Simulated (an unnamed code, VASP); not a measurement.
YN: VASP beside the unnamed code

INCAR

```
PREC = Accurate ; ENCUT = 520
EDIFF = 1E-7 ; ISMEAR = 0
SIGMA = 0.02 ; LREAL = False
LASPH = True ; NELM = 100
ALGO = Normal ; ISIF = 2
LWAVE = False ; LCHARG = False
GGA = PE ; NBANDS = 15
```

KPOINTS

```
regular mesh
0
Gamma
  10 10 10
```

File POSCAR:

```
YN
1.0
    0.0000000000      2.6479930000      2.6479930000
    2.6479930000      0.0000000000      2.6479930000
    2.6479930000      2.6479930000      0.0000000000
Y N
1 1
Direct
    0.0000000000      0.0000000000      0.0000000000
    0.7415029987      0.7584970013      0.7584970013
```

Input for the unnamed code:

```yaml
crystal:
  lattice:
    - [0.0, 2.647993, 2.647993]
    - [2.647993, 0.0, 2.647993]
    - [2.647993, 2.647993, 0.0]
  atoms:
    - { symbol: "Y", position: [0.0, 0.0, 0.0] }
    - { symbol: "N", position: [0.7415029987, 0.7584970013, 0.7584970013] }
basis:
  ecutwfc: 420
kpoints:
  mp_grid: { grid: [10, 10, 10] }
hamiltonian:
  xc: pbe
scf:
  occupations: { method: gaussian, width: 0.02 }
output:
  forces: true
  stress: true
  eigenvalues: true
```

Change from the starting cell: one atom moved.

Alike in both runs: task single point; functional PBE; k mesh 10 × 10 × 10; occupations gaussian, width 0.02 eV; no spin polarisation.

|  | VASP | unnamed code |
| --- | --- | --- |
| version | VASP 6.6.1 | unnamed code |
| potentials or method | VASP PAW PBE potentials, release 64 (Y_sv, N) | scalar-relativistic, plane waves, PAW |
| plane-wave cutoff (eV) | 520 | 420 |
| valence electrons in the cell | 16 | 16 |

The unnamed code gave:

```
gap on the k mesh at the Fermi level (eV)       : 2.03
least direct gap on the mesh (eV)               : 2.22
pressure (GPa)                                  : -1.0
largest component of the traceless stress (GPa) : 1.13
rms of the force components (eV/Å)              : 0.202
```

Question: Which values does VASP return?

Answer: gap on the k mesh at the Fermi level (eV): 2.02; least direct gap on the mesh (eV): 2.21; pressure (GPa): -1.1; largest component of the traceless stress (GPa): 1.13; rms of the force components (eV/Å): 0.202.

Atom by atom the forces differ by 0.000 eV/Å (rms over components).

A k mesh can miss the band edges.

Run times:

- unnamed code: 10 s of wall time on 1 thread (processor not recorded), started by `dft run input.yaml --threads 1 --pin off --max-ram 1331MiB --backend cpu --events-out ev --progress --plain --runs-dir out`.

Each run was timed once on a host shared with other jobs, which can slow it. A run may also have computed things that aren't shown. The unnamed code was a development build.
